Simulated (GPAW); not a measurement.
The system is CdSe (Cadmoselite).

```
CELL_PARAMETERS angstrom
4.30000 0.00000 0.00000
-2.15000 3.72391 0.00000
0.00000 0.00000 7.02000
ATOMIC_POSITIONS crystal
Cd 0.66667 0.33333 0.50000
Cd 0.33333 0.66667 0.00000
Se 0.66667 0.33333 0.88500
Se 0.33333 0.66667 0.38500
```

* Program: GPAW 26.7.0
* Task: relaxation of cell and atoms
* Functional: PBEsol
* Potentials or basis: PAW data sets generated in the run's folder for this functional
* Cutoff: 600 eV
* Basis: pw
* k mesh: 5 × 5 × 3
* Occupations: fermi-dirac, width 0.05 eV
* Spin: no spin polarisation

At the start: pressure 0.0 GPa; volume 28.10 Å³/atom.

Problem. Where does the relaxation end?

Solution. Over 10 steps the energy falls by 4.7 meV/atom and the volume is 28.01 Å³/atom (-0.3 %); space group P6_3mc (No. 186, to 0.05 Å).

Step by step:
```tsv
step	energy change (eV)	largest force (eV/Å)	pressure (GPa)	volume (Å³)
1	0.0000	0.2690	0.00	112.41
2	-0.0048	0.2352	-0.02	112.41
3	-0.0181	0.0273	-0.08	112.37
4	-0.0184	0.0117	-0.08	112.36
5	-0.0184	0.0093	-0.07	112.34
6	-0.0186	0.0045	0.03	112.14
7	-0.0187	0.0031	0.08	112.04
8	-0.0187	0.0022	0.10	111.99
9	-0.0187	0.0056	0.09	112.00
10	-0.0188	0.0089	0.07	112.05
```

Final structure:
```
Cd Se
1.0
     4.29842    0.00000    0.00000
    -2.14921    3.72254    0.00000
     0.00000    0.00000    7.00268
Cd Se
2 2
Direct
  0.66667 0.33333 0.50438
  0.33333 0.66667 0.00438
  0.66667 0.33333 0.88061
  0.33333 0.66667 0.38061
```

Caveat: the real-space grid changes only in steps as the cell moves.

A run of the PBEsol cell relaxation behind this (4 atoms in its input) took 2.1 min of wall time on one thread of Intel Xeon 6975P-C (Granite Rapids). The host was shared with other jobs.
